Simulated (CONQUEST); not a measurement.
An input for CONQUEST 1.3 (ZnAg):

Contents of Conquest_input:

```
IO.Title ZnAg
IO.Coordinates geometry.in
IO.FractionalAtomicCoords F
IO.Iprint 2
IO.Iprint_init 1
General.NumberOfSpecies 2
General.PseudopotentialType hamann
AtomMove.TypeOfRun static
AtomMove.FullStress T
Grid.GridCutoff 80
DM.SolutionMethod diagon
Diag.MPMesh T
Diag.GammaCentred T
Diag.MPMeshX 4
Diag.MPMeshY 4
Diag.MPMeshZ 4
Diag.kT 0.00183747
minE.SCTolerance 1e-6
SC.MaxIters 80
IO.AtomChargeOutput T
%block ChemicalSpeciesLabel
1 107.870 Ag
2 65.390 Zn
%endblock
```

Contents of coords.dat:

```
    5.9639756493     0.0000000000     0.0000000000
    0.0000000000     5.9639756493     0.0000000000
    0.0000000000     0.0000000000     5.9639756493
2
  0.0000000000   0.0000000000   0.0000000000 1 T T T
  2.9819878247   2.9819878247   2.9819878247 2 T T T
```

Potentials or basis: PseudoDojo NC LDA, DZP, grid cutoff 80 Ha.

Launch:

```console
$ Conquest
```

Q: Does this run start?

A: The run stopped without a result. It printed:

Output:

```text
________________________________________________________________________

                                    CONQUEST

                Concurrent Order N QUantum Electronic STructure
    ________________________________________________________________________

     Conquest lead developers:
      D.R.Bowler (UCL, NIMS), T.Miyazaki (NIMS), A.Nakata (NIMS),
      L. Truflandier (U. Bordeaux)
[... 25 lines left out ...]
          label = Zn
          z =     30.00000
          zval_int, zval =     20.00000
          mass =      65.3900000000000
          self_energy =      0.00000000000000
          lmax_basis, n_orbnl =    2   7
          lmax_projs, n_pjnl =    2   6
          XC functional code =    -1012

At line 429 of file io_module.f90 (unit = 12)
Fortran runtime error: Cannot open file 'geometry.in': No such file or directory

Error termination. Backtrace:
```

The LDA single point behind this lasted 0.51 s of wall time on one thread of AMD EPYC 9R45 (Zen 5). The host was shared with other jobs, which can slow a run.
